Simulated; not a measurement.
All cells below were computed with r2SCAN (plane-wave PAW, no spin polarisation, atoms fixed as given).

Task: Rank them by the largest positive Bader charge, smallest first.
A.
NaScSe2 (500 eV, 8×8×8 mesh on the cell that ran, as a rule the primitive one, fermi-dirac 0.1 eV)
```
Na Sc Se
1.0
     1.96726    3.40740    0.00000
    -1.96726    3.40740    0.00000
     0.00000   -2.27160    6.92984
Na Sc Se
1 1 2
Direct
  0.00000 0.00000 0.00000
  0.50000 0.50000 0.50000
  0.23958 0.23958 0.71874
  0.76042 0.76042 0.28126
```
B.
SiB3 (500 eV, 9×9×9 mesh on the cell that ran, as a rule the primitive one, fermi-dirac 0.1 eV)
Space group Pm-3n (No. 223). a = 3.995 Å, b = 3.995 Å, c = 3.995 Å, α = 90.00°, β = 90.00°, γ = 90.00°
```json
{"atom": "B", "site": "6c", "symmetry": "-4m.2", "x": "0.2500", "y": "0.0000", "z": "0.5000"}
{"atom": "Si", "site": "2a", "symmetry": "m-3.", "x": "0.0000", "y": "0.0000", "z": "0.0000"}
```
C.
NaNbO3 (500 eV, 7×7×7 mesh on the cell that ran, as a rule the primitive one, gaussian 0.016 eV)
Space group Pm-3m (No. 221). a = 3.944 Å, b = 3.944 Å, c = 3.944 Å, α = 90.00°, β = 90.00°, γ = 90.00°
```csv
atom,site,symmetry,x,y,z
Nb,1b,m-3m,0.5000,0.5000,0.5000
Na,1a,m-3m,0.0000,0.0000,0.0000
O,3c,4/mm.m,0.5000,0.5000,0.0000
```

Result: B (+1.14 e), A (+1.83 e), C (+2.92 e).

Origins: NaNbO3, a database entry at a rescaled volume; SiB3, a known structure type with other elements, at an estimated volume; NaScSe2, a database entry at a rescaled volume.

Timing: 3 timed runs behind this (inputs of 4 to 8 atoms) needed 41 to 86 s of wall time each, on one thread (processor not recorded). The program was a development build.
